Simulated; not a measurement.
# EuCd2Sb2 (P-3m1): notebook

The runs below take EuCd2Sb2 through single point, relaxation of cell and atoms, with PBE, PBE+D3(BJ).

Everything below comes from runs of the program. Logs are shortened: lines on timing, memory, paths and dates and some standing lists are left out, and cuts for length are marked.

### Step 1. The crystal as given

The structure is trigonal, space group P-3m1 (No. 164). Conventional cell: a = 4.744 Å, b = 4.744 Å, c = 7.705 Å, α = 90.00°, β = 90.00°, γ = 120.00°. Around Eu (site symmetry -3m) lie 6 Sb at 3.33 Å. Sb (site symmetry 3m) is surrounded by 4 Cd at 2.89 to 3.00 Å. Around Cd (site symmetry 3m) lie 4 Sb at 2.89 to 3.00 Å.

The cell is a database's computed one.

### Step 2. Single point, PBE, collinear spin, ferromagnetic start

File input.yaml:

```yaml
crystal:
  lattice:
    - [4.7439215846, 0.0, 0.0]
    - [-2.3719607923, 4.1083566058, 0.0]
    - [0.0, 0.0, 7.70451817]
  atoms:
    - { symbol: Eu, position: [0.0, 0.0, 0.0], spin: 7.0 }
    - { symbol: Sb, position: [0.3333333333, 0.6666666667, 0.24558791] }
    - { symbol: Sb, position: [0.6666666667, 0.3333333333, 0.75441209] }
    - { symbol: Cd, position: [0.3333333333, 0.6666666667, 0.63469581] }
    - { symbol: Cd, position: [0.6666666667, 0.3333333333, 0.36530419] }
hamiltonian:
  xc: pbe
  pseudopotentials: { kind: paw }
magnetization:
  spin_polarized: true
kpoints:
  mp_grid: { grid: [7, 7, 4] }
scf:
  occupations: { method: gaussian, width: 0.013 }
output:
  forces: true
  stress: true
  eigenvalues: true
  write_density: true
  write_potential: true
  elf: true
  volumetric_format: npy
```

Potentials or basis: built-in PAW.

The run is started by

```console
$ dft run input.yaml --threads 2 --pin off --max-ram 5632MiB --backend cpu --events-out ev --progress --plain --runs-dir out
```

Output:

```text
Warning: RAYON_NUM_THREADS=2 ignored (pool sized by the plan → 2); use --threads N
Engine: dft, x86_64-unknown-linux-gnu
Pseudopotentials: kind: paw
Pseudopotential: Eu, paw, valence charge 17, recommended cutoff 420 eV (normal), Eu.paw
Pseudopotential: Sb, paw, valence charge 15, recommended cutoff 420 eV (normal), Sb.paw
Pseudopotential: Cd, paw, valence charge 20, recommended cutoff 420 eV (normal), Cd.paw
Functional definition: PBE
  parameter kappa = 0.804
  parameter beta = 0.06672455060314922
  exchange = pbe_x(kappa = kappa, mu = beta*pi^2/3)
  correlation = pbe_c(beta = beta)
Crystal: 5 atoms, lattice volume = 150.159 Å³
Basis set: ecut = 420 eV, 2875 PW (Γ), exchange–correlation on 64×64×108 points (8 copies of the dense FFT grid, shifted against one another)
Bands: 57, of which v1, the nominal top of the filled ones, is band 44 counted from 1 (43 counted from 0)
Symmetry: 12 space group operations
Space group: P-3m1 (ITA 164), of the structure as read, at distance tolerance 5.3e-5 Å
Magnetic group: BNS 164.85 (UNI 1315), of the structure as read, at distance tolerance 5.3e-5 Å
k-points: 28 of 196
Non-local potential: Eu, projectors of the file, l = 0: 3, l = 1: 2, l = 2: 2, l = 3: 3
Non-local potential: Sb, projectors of the file, l = 0: 2, l = 1: 2, l = 2: 2, l = 3: 2
Non-local potential: Cd, projectors of the file, l = 0: 3, l = 1: 2, l = 2: 2, l = 3: 1
PAW form: soft (Blöchl's): semilocal exchange-correlation on the pseudo side does not see the compensation charge
PAW one-centre angular grid: Eu, 590 points (default); XC on 64 Gauss nodes
PAW one-centre angular grid: Sb, 590 points (default); XC on 64 Gauss nodes
PAW one-centre angular grid: Cd, 590 points (default); XC on 64 Gauss nodes
Initial density: superposition of atomic densities (chi_scale 0.1, normalization cell)
Starting moments: Σ|m| = 7 μB on 1 of 5 sites
Initial wavefunctions: pseudopotential atomic-orbital guess
Functional: x = pbe(κ = 0.804, μ = 0.2195149727645171), c = pbe(β = 0.06672455060314922)
SCF iter   1: F=—  HF=-38246.314314 eV  |F-HF|=—  |Δ(HF+E_count)|=         —  Δρ=3.18e-2 (↑3.18e-2 ↓1.73e-2)  dr2=4.45e0  dr2_m=5.09e-1  M=6.975 μB ∫|m|=7.154 μB  β_m=0.30  ethr=3.10e-3  ⟨swp⟩=6.1  Hψ=11229  notcnv=0
Mixer restart at iter 1: flushing history
preconditioner: auto → Kerker (q_TF=auto, 2.491 Å⁻¹)  [metal: Δε(μ)=0.007 eV  Ē_g=9.533 eV  σ=0.013 eV  W_gap=0.29  n_scr=36 (ndim 8)  ℏωp=20.6 eV  f_vac=0.035  D(μ)=6.37/eV (n_scr^D=42)]
spin=Collinear: Kerker preconditioning applied to the charge; magnetization (m = ρ↑ − ρ↓) channel mixes plain (no charge-response kernel on spin).
SCF iter   2: F=—  HF=-38246.446853 eV  |F-HF|=—  |Δ(HF+E_count)|=   1.33e-1  Δρ=2.06e-2 (↑2.06e-2 ↓1.25e-2)  dr2=2.58e0  dr2_m=2.13e-1  M=6.969 μB ∫|m|=7.141 μB  β_m=0.53  ethr=3.10e-3  ⟨swp⟩=2.6  Hψ=4683  notcnv=0  defer=260
SCF iter   3: F=—  HF=-38246.706369 eV  |F-HF|=—  |Δ(HF+E_count)|=   2.60e-1  Δρ=1.23e-2 (↑1.23e-2 ↓4.45e-3)  dr2=7.63e-1  dr2_m=4.93e-2  M=6.969 μB ∫|m|=7.172 μB  β_m=0.57  ethr=2.97e-3  ⟨swp⟩=2.8  Hψ=4550  notcnv=0  defer=263
SCF iter   4: F=—  HF=-38246.900137 eV  |F-HF|=—  |Δ(HF+E_count)|=   1.94e-1  Δρ=2.81e-3 (↑2.69e-3 ↓2.81e-3)  dr2=1.07e-1  dr2_m=2.45e-3  M=6.969 μB ∫|m|=7.179 μB  β_m=0.74  ethr=8.77e-4  ⟨swp⟩=3.4  Hψ=6136  notcnv=0  defer=350
SCF iter   5: F=—  HF=-38246.897386 eV  |F-HF|=—  |Δ(HF+E_count)|=   2.75e-3  Δρ=1.47e-3 (↑1.47e-3 ↓1.20e-3)  dr2=3.58e-2  dr2_m=1.40e-4  M=6.969 μB ∫|m|=7.166 μB  β_m=0.84  ethr=1.23e-4  ⟨swp⟩=3.6  Hψ=5507  notcnv=0  defer=348
SCF iter   6: F=—  HF=-38246.890213 eV  |F-HF|=—  |Δ(HF+E_count)|=   7.17e-3  Δρ=1.10e-3 (↑1.10e-3 ↓6.12e-4)  dr2=5.25e-3  dr2_m=2.45e-4  M=6.969 μB ∫|m|=7.143 μB  β_m=0.92  ethr=4.12e-5  ⟨swp⟩=3.6  Hψ=6007  notcnv=0  defer=348
SCF iter   7: F=—  HF=-38246.893622 eV  |F-HF|=—  |Δ(HF+E_count)|=   3.41e-3  Δρ=3.93e-4 (↑3.93e-4 ↓2.24e-4)  dr2=1.11e-3  dr2_m=3.16e-5  M=6.968 μB ∫|m|=7.137 μB  β_m=0.96  ethr=6.03e-6  ⟨swp⟩=2.4  Hψ=5871  notcnv=0  defer=350
SCF iter   8: F=—  HF=-38246.894236 eV  |F-HF|=—  |Δ(HF+E_count)|=   6.13e-4  Δρ=1.35e-4 (↑1.35e-4 ↓1.11e-4)  dr2=2.27e-4  dr2_m=2.21e-6  M=6.968 μB ∫|m|=7.137 μB  β_m=0.98  ethr=1.27e-6  ⟨swp⟩=2.3  Hψ=5591  notcnv=0  defer=350
SCF iter   9: F=—  HF=-38246.894392 eV  |F-HF|=—  |Δ(HF+E_count)|=   1.57e-4  Δρ=5.15e-5 (↑5.15e-5 ↓4.81e-5)  dr2=3.92e-5  dr2_m=1.14e-7  M=6.968 μB ∫|m|=7.138 μB  β_m=0.99  ethr=2.60e-7  ⟨swp⟩=2.1  Hψ=5512  notcnv=0  defer=350
SCF iter  10: F=—  HF=-38246.894464 eV  |F-HF|=—  |Δ(HF+E_count)|=   7.19e-5  Δρ=2.61e-5 (↑2.61e-5 ↓1.97e-5)  dr2=2.85e-6  dr2_m=1.59e-7  M=6.968 μB ∫|m|=7.138 μB  β_m=0.99  ethr=4.50e-8  ⟨swp⟩=2.0  Hψ=5176  notcnv=0  defer=350
SCF iter  11: F=—  HF=-38246.894469 eV  |F-HF|=—  |Δ(HF+E_count)|=   4.44e-6  Δρ=2.32e-5 (↑2.32e-5 ↓5.94e-6)  dr2=1.18e-6  dr2_m=1.87e-7  M=6.968 μB ∫|m|=7.138 μB  β_m=0.99  ethr=3.27e-9  ⟨swp⟩=2.0  Hψ=5233  notcnv=0  defer=350
SCF iter  12: F=—  HF=-38246.894470 eV  |F-HF|=—  |Δ(HF+E_count)|=   1.28e-6  Δρ=3.77e-6 (↑3.77e-6 ↓3.35e-6)  dr2=9.68e-8  dr2_m=9.93e-10  M=6.968 μB ∫|m|=7.138 μB  β_m=1.00  ethr=1.36e-9  ⟨swp⟩=2.0  Hψ=5181  notcnv=0  defer=350
SCF iter  13: F=—  HF=-38246.894470 eV  |F-HF|=—  |Δ(HF+E_count)|=   2.65e-8  Δρ=5.13e-6 (↑5.13e-6 ↓1.09e-6)  dr2=6.02e-8  dr2_m=8.12e-9  M=6.968 μB ∫|m|=7.138 μB  β_m=0.84  ethr=1.11e-10  ⟨swp⟩=2.0  Hψ=5279  notcnv=0  defer=350
SCF iter  14: F=—  HF=-38246.894470 eV  |F-HF|=—  |Δ(HF+E_count)|=   1.07e-8  Δρ=2.12e-6 (↑2.12e-6 ↓5.88e-7)  dr2=8.80e-9  dr2_m=1.60e-9  M=6.968 μB ∫|m|=7.138 μB  β_m=0.84  ethr=6.93e-11  ⟨swp⟩=2.0  Hψ=5181  notcnv=0  defer=350
SCF iter  15: F=-38246.894470 eV  HF=-38246.894470 eV  |F-HF|=2.21e-8  |Δ(HF+E_count)|=   1.01e-8  Δρ=3.68e-6 (↑3.68e-6 ↓3.61e-7)  dr2=2.46e-8  dr2_m=4.53e-9  M=6.968 μB ∫|m|=7.138 μB  ethr=1.01e-11  ⟨swp⟩=14.6  Hψ=25193  notcnv=0
SCF 1 converged in 15 iterations: F = -38246.894470 eV  dr2 = 2.46e-8
SCF converged after 15 iterations
Magnetization: 6.9682 μB (46.9841 up, 40.0159 down)
Absolute magnetization: 7.1423 μB (∫|ρ↑−ρ↓|, with the PAW one-centre terms)
Spin contamination: 0.0253 ħ² per cell (⟨S²⟩ above its minimum at these occupations)
Per-site moments (μB) at R_I (Å): [(6.863541151482186, 1.3731838096181925), (-0.02337338979492645, 1.1921420132762326), (-0.02337338979492623, 1.1921420132762326), (-0.0014794631202648672, 1.1921420132762326), (-0.0014794631202653145, 1.1921420132762326)]
Free energy (F): -38246.894470 eV
Harris-Foulkes:  -38246.894470 eV  (|F-HF|=2.21e-8)
Internal energy: -38246.894245 eV  (E = F + TS)
E sigma→0 (E₀):  -38246.894357 eV
Entropy (-TS):   -0.000225 eV (-0.045 meV/atom)
Fermi energy:    10.685828 eV
--- Per-component energies (eV) ---
  E_band       = -1281.845664
  E_kinetic    = 1775.700370
  E_local      = -12709.859396  (includes V_loc(G=0)·N_el)
  E_nonlocal   = 1267.565532
  E_hartree    = 5760.304293
  E_xc         = -808.209517
  E_vxc        = -839.649262  (∫ρ·V_xc dr)
  E_paw        = -23708.023009  (= ΣΔE_a)
  E_vpaw       = -2296.217004  (= ΣTr[D̂ρ^β])
  E_aug_tail   = 0.000023  (compensation charges beyond the density's cutoff)
  E_ewald      = -9824.372541
  E_smearing   = -0.000225  (= −TS)
  E_closure    = -0.000000  (closes the sum)
  Σ components = -38246.894470   (vs F -38246.894470, Δ=0.00e0)
--- Forces (eV/Å), atoms counted from 1 ---
  atom   1  Eu     0.00000000    -0.00000000     0.00000000
  atom   2  Sb     0.00000000    -0.00000000    -0.13314046
  atom   3  Sb     0.00000000     0.00000000     0.13314046
  atom   4  Cd     0.00000000    -0.00000000     0.00336986
  atom   5  Cd     0.00000000     0.00000000    -0.00336986
  max |Σ_I F_I| component: 2.78e-17 eV/Å
--- Stress (GPa, compression-positive) ---
        0.867021       0.000000      -0.000000
        0.000000       0.867021       0.000000
       -0.000000       0.000000       0.192864
  P = ⅓ Tr σ = 0.6423 GPa (6.423 kbar)
--- Band table (eV; the first three rows and the last of 56) ---
  k-point 0 ↑: bands = ["-92.5090", "-92.5088", "-53.5692", "-53.5692", "-53.5672", "-53.5672", "-53.5627", "-53.5603", "-30.8286", "-18.1147", "-18.1147", "-18.1142", "-18.1142", "-18.0936", "-18.0936", "-18.0923", "-18.0923", "-18.0913", "-18.0913", "-9.6832", "-9.6078", "-9.6078", "0.1104", "0.5024", "1.3674", "1.3674", "1.3877", "1.3877", "1.5806", "1.5806", "1.6670", "1.7814", "1.7814", "2.2023", "5.6600", "8.9015", "8.9015", "9.7196", "9.9375", "9.9375", "10.3596", "10.4189", "10.4189", "10.4621", "10.6243", "10.9152", "10.9394", "10.9394", "10.9964", "11.8930", "12.1144", "12.1144", "13.1149", "13.1149", "14.0843", "14.0843", "15.2080"]
  k-point 1 ↑: bands = ["-92.5091", "-92.5088", "-53.5692", "-53.5692", "-53.5672", "-53.5672", "-53.5627", "-53.5603", "-30.8286", "-18.1149", "-18.1149", "-18.1140", "-18.1140", "-18.0937", "-18.0935", "-18.0922", "-18.0922", "-18.0914", "-18.0914", "-9.6834", "-9.6078", "-9.6078", "0.1875", "0.4854", "1.3654", "1.3654", "1.3892", "1.3892", "1.5824", "1.5824", "1.6688", "1.7797", "1.7797", "2.0042", "6.1156", "9.0236", "9.0236", "9.0655", "9.7936", "9.7936", "10.2377", "10.4197", "10.4197", "10.4401", "10.4621", "10.6139", "10.7627", "10.7627", "11.6605", "12.1686", "12.1686", "12.6158", "13.3905", "13.3905", "14.3381", "14.3381", "14.4068"]
  k-point 2 ↑: bands = ["-92.5091", "-92.5088", "-53.5692", "-53.5692", "-53.5672", "-53.5672", "-53.5627", "-53.5603", "-30.8286", "-18.1150", "-18.1150", "-18.1139", "-18.1139", "-18.0937", "-18.0935", "-18.0921", "-18.0921", "-18.0915", "-18.0915", "-9.6835", "-9.6079", "-9.6079", "0.2973", "0.4436", "1.3635", "1.3635", "1.3907", "1.3907", "1.5841", "1.5841", "1.6791", "1.7779", "1.7779", "1.8076", "6.7627", "8.2364", "9.2556", "9.2556", "9.5233", "9.5233", "10.3607", "10.3804", "10.4201", "10.4201", "10.4621", "10.4621", "10.6528", "10.6528", "11.7827", "12.1395", "12.1395", "13.3622", "14.0830", "14.0830", "14.2218", "14.2218", "14.6077"]
  k-point 27 ↓: bands = ["-92.5092", "-92.5092", "-53.5701", "-53.5693", "-53.5689", "-53.5676", "-53.5607", "-53.5603", "-27.7236", "-18.1197", "-18.1192", "-18.1192", "-18.1183", "-18.0989", "-18.0988", "-18.0974", "-18.0974", "-18.0973", "-18.0971", "-7.3685", "-7.3559", "-7.3409", "0.5304", "0.5357", "1.4282", "1.4911", "1.5116", "1.5489", "1.5725", "1.5962", "1.6229", "1.7338", "2.3571", "2.5416", "5.7858", "5.8571", "7.4732", "7.9319", "8.6606", "9.0175", "11.9318", "11.9839", "13.3983", "13.7642", "13.8091", "14.1784", "14.5440", "14.9704", "15.0984", "15.1312", "15.1959", "15.2115", "15.2568", "15.3222", "15.7289", "15.8217", "16.3305"]
```

It took 8.7 s on 2 threads of AMD EPYC 9R45 (Zen 5), shared host; peak memory 0.76 GiB.

Results:

```
Free energy            : -38246.8945 eV
Pressure               : 0.6 GPa
Largest force          : 0.133 eV/Å
Band gap on the k mesh : none (metal or under the smearing width)
Net moment             : 6.97 μB per cell
Absolute moment        : 7.14 μB per cell
Site moments           : Eu +6.86; Sb -0.02; Cd -0.00 μB
```

Forces on the atoms (eV/Å):
```
Eu   0.000  0.000  0.000
Sb   0.000  0.000 -0.133
Sb   0.000  0.000  0.133
Cd   0.000  0.000  0.003
Cd   0.000  0.000 -0.003
```

Levels at points of the mesh, in eV from the Fermi level:
Spin up:
```
            k point  band 45  band 46  band 47  band 48  band 49  band 50
 (0.00, 0.00, 0.00)    -0.06     0.23     0.25     0.25     0.31     1.21
(0.00, 0.00, -0.50)    -0.22    -0.22    -0.03    -0.03     1.10     1.45
```
Spin down:
```
            k point  band 38  band 39  band 40  band 41  band 42  band 43
 (0.00, 0.00, 0.00)    -0.65    -0.34    -0.34     0.01     0.35     1.70
(0.00, 0.00, -0.50)    -1.27    -1.01    -1.01    -0.25     1.06     1.98
```

Caveat: spin-orbit coupling is left out, which moves the levels of the heavy elements; a cell with one magnetic atom can't hold antiferromagnetic order, which such compounds often take; without U or exact exchange the f levels are misplaced, which can close gaps and shift moments and volumes. The state reached can hang on the start; a lower one may exist.

### Step 3. Single point, PBE, collinear spin, ferromagnetic start

Edit input.yaml of step 2 so:

```diff
@@ -19,3 +19,3 @@
 scf:
-  occupations: { method: gaussian, width: 0.013 }
+  occupations: { method: gaussian, width: 0.014 }
 output:
```

Potentials or basis: built-in PAW.

The run is started by

```console
$ dft run input.yaml --threads 2 --pin off --max-ram 5632MiB --backend cpu --events-out ev --progress --plain --runs-dir out
```

Wall time 8.7 s (2 threads of AMD EPYC 9R45 (Zen 5), shared host); peak memory 0.77 GiB.

It converged, with:

```
Free energy            : -38246.8945 eV
Pressure               : 0.6 GPa
Largest force          : 0.133 eV/Å
Band gap on the k mesh : none (metal or under the smearing width)
Net moment             : 6.97 μB per cell
Absolute moment        : 7.14 μB per cell
Site moments           : Eu +6.86; Sb -0.02; Cd -0.00 μB
```

Forces on the atoms (eV/Å):
```
Eu   0.000  0.000  0.000
Sb   0.000  0.000 -0.133
Sb   0.000  0.000  0.133
Cd   0.000  0.000  0.003
Cd   0.000  0.000 -0.003
```

Stress tensor (GPa, compression positive):
```
0.87 0.00 0.00
0.00 0.87 0.00
0.00 0.00 0.19
```

Levels at points of the mesh, in eV from the Fermi level:
Spin up:
```
            k point  band 45  band 46  band 47  band 48  band 49  band 50
 (0.00, 0.00, 0.00)    -0.06     0.23     0.25     0.25     0.31     1.21
(0.00, 0.00, -0.50)    -0.22    -0.22    -0.03    -0.03     1.10     1.45
```
Spin down:
```csv
k point,band 38,band 39,band 40,band 41,band 42,band 43
"(0.00, 0.00, 0.00)",-0.65,-0.34,-0.34,0.01,0.35,1.70
"(0.00, 0.00, -0.50)",-1.27,-1.01,-1.01,-0.25,1.06,1.98
```

Caveat: spin-orbit coupling is left out, which moves the levels of the heavy elements; a cell with one magnetic atom can't hold antiferromagnetic order, which such compounds often take; without U or exact exchange the f levels are misplaced, which can close gaps and shift moments and volumes. The state reached can hang on the start; a lower one may exist.

### Step 4. Relaxation of cell and atoms, PBE+D3(BJ), collinear spin, ferromagnetic start

Edit input.yaml of step 3 so:

```diff
@@ -14,2 +14,3 @@
   pseudopotentials: { kind: paw }
+  dispersion: d3bj
 magnetization:
@@ -19,3 +20,3 @@
 scf:
-  occupations: { method: gaussian, width: 0.014 }
+  occupations: { method: fermi_dirac, width: 0.05 }
 output:
@@ -23,6 +24,5 @@
   stress: true
-  eigenvalues: true
-  write_density: true
-  write_potential: true
-  elf: true
-  volumetric_format: npy
+relax:
+  f_tol: 0.01
+  max_steps: 40
+  cell: { stress_tol: 0.05 }
```

The run is started by

```console
$ dft run input.yaml --threads 2 --pin off --max-ram 5632MiB --backend cpu --events-out ev --progress --plain --runs-dir out
```

It took 25 s on 2 threads of AMD EPYC 9R45 (Zen 5), shared host; peak memory 0.77 GiB.

It converged, with:

```
Free energy                            : -38248.8891 eV
Relaxed volume                         : 28.74 Å³/atom
Relaxed cell                           : a = 4.716 Å, b = 4.716 Å, c = 7.459 Å, α = 90.00°, β = 90.00°, γ = 120.00°
Space group after relaxing (to 0.05 Å) : P-3m1 (No. 164)
Energy gained by relaxing              : 9.1 meV/atom
Ionic steps                            : 5
Pressure after relaxing                : 0.0 GPa
Largest force after relaxing           : 0.008 eV/Å
Net moment                             : 6.97 μB per cell
Absolute moment                        : 7.13 μB per cell
Site moments                           : Eu +6.83; Sb -0.02; Cd +0.00 μB
```

Forces in eV/Å, atoms in the order of the input:
```
Eu   0.000  0.000  0.000
Sb   0.000  0.000  0.008
Sb   0.000  0.000 -0.008
Cd   0.000  0.000  0.002
Cd   0.000  0.000 -0.002
```

The path:
| step | energy change (eV) | largest force (eV/Å) | volume (Å³) |
| --- | --- | --- | --- |
| 1 | 0.0000 | 0.1196 | 150.16 |
| 2 | -0.0459 | 0.0485 | 142.98 |
| 3 | -0.0478 | 0.0220 | 143.58 |
| 4 | -0.0479 | 0.0086 | 143.69 |
| 5 | -0.0456 | 0.0084 | 143.69 |

Final structure:
```yaml
crystal:
  lattice:
    - [4.71628, 0.00000, 0.00000]
    - [-2.35814, 4.08442, 0.00000]
    - [0.00000, 0.00000, 7.45910]
  atoms:
    - { symbol: Eu, position: [0.00000, 0.00000, 0.00000] }
    - { symbol: Sb, position: [0.33333, 0.66667, 0.23859] }
    - { symbol: Sb, position: [0.66667, 0.33333, 0.76141] }
    - { symbol: Cd, position: [0.33333, 0.66667, 0.63594] }
    - { symbol: Cd, position: [0.66667, 0.33333, 0.36406] }
```

Caveat: the plane-wave basis is chosen anew once the cell has moved, so the energies of steps on either side of that aren't comparable; spin-orbit coupling is left out, which moves the levels of the heavy elements; a cell with one magnetic atom can't hold antiferromagnetic order, which such compounds often take; without U or exact exchange the f levels are misplaced, which can close gaps and shift moments and volumes. The state reached can hang on the start; a lower one may exist.

### Step 5. The runs side by side

| task | level | cell | smearing | gap on the mesh (eV) | pressure (GPa) | moment (μB) | largest force (eV/Å) |
| --- | --- | --- | --- | --- | --- | --- | --- |
| single point | PBE | as given | gaussian 0.013 eV | none | 0.6 | 6.97 | 0.13 |
| single point | PBE | as given | gaussian 0.014 eV | none | 0.6 | 6.97 | 0.13 |
| relaxation of cell and atoms | PBE+D3(BJ) | relaxed | fermi-dirac 0.05 eV | - | 0.0 | 6.97 | 0.01 |

Alike in all rows: potentials or basis built-in PAW; spin collinear, ferromagnetic start; k mesh 7 × 7 × 4; cutoff (eV) 420.

Caveats: spin-orbit coupling is left out, which moves the levels of the heavy elements; a cell with one magnetic atom can't hold antiferromagnetic order, which such compounds often take; without U or exact exchange the f levels are misplaced, which can close gaps and shift moments and volumes; the plane-wave basis is chosen anew once the cell has moved, so the energies of steps on either side of that aren't comparable (some runs).

Absolute energies hang on the potentials; compare differences alone.
